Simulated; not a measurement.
Input and command of a calculation (plane waves; scalar-relativistic PAW potentials unless the input names others):

```yaml
crystal:
  lattice:
    - [-2.2885863232, 2.2885863232, 3.4312035193]
    - [2.2885863232, -2.2885863232, 3.4312035193]
    - [2.2885863232, 2.2885863232, -3.4312035193]
  atoms:
    - { symbol: B, position: [0.7508630471, 0.2511322749, 0.5019953221] }
    - { symbol: As, position: [0.0007065899, -0.0023381785, -0.0016315886] }
    - { symbol: O, position: [0.408224894, 0.2927648489, 0.4211338605] }
    - { symbol: O, position: [0.724957208, 0.1553976512, 0.1344002083] }
    - { symbol: O, position: [0.8419619881, 0.9709476307, 0.5608037907] }
    - { symbol: O, position: [0.020963893, 0.5910742663, 0.8899545205] }
basis:
  ecutwfc: 420
kpoints:
  mp_grid: { grid: [8, 8, 8] }
hamiltonian:
  xc: pbe
  hubbard: { sites: [{ species: B, l: p, u_eff: -5.0 }] }
scf:
  occupations: { method: gaussian, width: 0.05 }
  max_iter: 75
output:
  forces: true
  eigenvalues: true
  stress: true
```

```bash
dft run input.yaml --threads 2 --pin off --max-ram 5120MiB --backend cpu --events-out ev --progress --plain --runs-dir out
```

Abridged log:
```
Basis set: ecut = 420 eV, 1387 PW (Γ), exchange–correlation on 64×64×64 points (8 copies of the dense FFT grid, shifted against one another)
Bands: 27, of which v1, the nominal top of the filled ones, is band 21 counted from 1 (20 counted from 0)
Symmetry: 1 space group operations
k-points: 260 of 512 (time reversal used)
SCF iter   1: F=—  HF=-7286.669864 eV  |F-HF|=—  |Δ(HF+E_count)|=         —  Δρ=9.55e-2  dr2=4.52e0  ethr=3.10e-3  ⟨swp⟩=5.1  Hψ=31339  notcnv=0
SCF iter   2: F=—  HF=-7285.327976 eV  |F-HF|=—  |Δ(HF+E_count)|=    1.34e0  Δρ=4.82e-2  dr2=7.82e-1  ethr=3.10e-3  ⟨swp⟩=3.0  Hψ=15433  notcnv=0  defer=471
SCF iter   3: F=—  HF=-7285.105383 eV  |F-HF|=—  |Δ(HF+E_count)|=   2.23e-1  Δρ=1.98e-2  dr2=1.46e-1  ethr=1.86e-3  ⟨swp⟩=2.3  Hψ=11093  notcnv=0  defer=471
SCF iter   4: F=—  HF=-7285.074699 eV  |F-HF|=—  |Δ(HF+E_count)|=   3.07e-2  Δρ=8.64e-3  dr2=2.77e-2  ethr=3.48e-4  ⟨swp⟩=3.0  Hψ=15198  notcnv=0  defer=469
SCF iter   5: F=—  HF=-7285.067502 eV  |F-HF|=—  |Δ(HF+E_count)|=   7.20e-3  Δρ=2.13e-3  dr2=1.86e-3  ethr=6.58e-5  ⟨swp⟩=3.0  Hψ=13172  notcnv=0  defer=469
SCF iter   6: F=—  HF=-7285.067296 eV  |F-HF|=—  |Δ(HF+E_count)|=   2.06e-4  Δρ=5.76e-4  dr2=1.70e-4  ethr=4.43e-6  ⟨swp⟩=2.5  Hψ=10812  notcnv=0  defer=469
SCF iter   7: F=—  HF=-7285.067301 eV  |F-HF|=—  |Δ(HF+E_count)|=   5.36e-6  Δρ=1.17e-4  dr2=4.25e-6  ethr=4.04e-7  ⟨swp⟩=2.0  Hψ=9350  notcnv=0  defer=469
SCF iter   8: F=—  HF=-7285.067306 eV  |F-HF|=—  |Δ(HF+E_count)|=   4.75e-6  Δρ=3.86e-5  dr2=4.37e-7  ethr=1.01e-8  ⟨swp⟩=2.0  Hψ=10689  notcnv=0  defer=469
SCF iter   9: F=-7285.067306 eV  HF=-7285.067306 eV  |F-HF|=4.30e-10  |Δ(HF+E_count)|=   4.08e-7  Δρ=6.24e-6  dr2=1.51e-8  ethr=2.38e-10  ⟨swp⟩=11.9  Hψ=35601  notcnv=0
SCF 1 converged in 9 iterations: F = -7285.067306 eV  dr2 = 1.51e-8
SCF converged after 9 iterations
Free energy (F): -7285.067306 eV
Harris-Foulkes:  -7285.067306 eV  (|F-HF|=4.30e-10)
Internal energy: -7285.067306 eV  (E = F + TS)
E sigma→0 (E₀):  -7285.067306 eV
Fermi energy:    5.310182 eV
--- Forces (eV/Å), atoms counted from 1 ---
  atom   1  B     -0.00716424    -0.01275331    -0.00566008
  atom   2  As     0.11374793    -0.03127968    -0.00344167
  atom   3  O     -0.05570718     0.21745358    -0.01416741
  atom   4  O      0.05467075     0.00876011    -0.19891440
  atom   5  O      0.08373550    -0.04468917     0.22151190
  atom   6  O     -0.18926904    -0.13749478     0.00065557
--- Stress (GPa, compression-positive) ---
       -0.974048      -0.048632      -1.106305
       -0.048661      -1.015838       1.035411
       -1.106299       1.035426      -0.888178
  P = ⅓ Tr σ = -0.9594 GPa (-9.594 kbar)
Occupation matrices written to <dir>
```

Q: What should be changed?

A: The fault is an enormous or negative U (hamiltonian.hubbard: not typed → {"sites": [{"species": "B", "l": "p", "u_eff": -5.0}]}, the first being the value of the sound run). Setting it back cures it. The run converged all the same, with an energy at zero smearing 527 meV/atom below the reference's (the Hamiltonian itself differs), pressure -0.96 GPa, largest force 0.241 eV/Å, gap on the mesh 4.41 eV, so convergence alone doesn't show that an input is right. A reference run from the same start on usual settings converged with pressure -0.20 GPa, largest force 0.154 eV/Å, gap on the mesh 4.40 eV.

The run took 39 s on 2 threads of Arm Neoverse V1, with other jobs on the host, peak memory 0.86 GiB.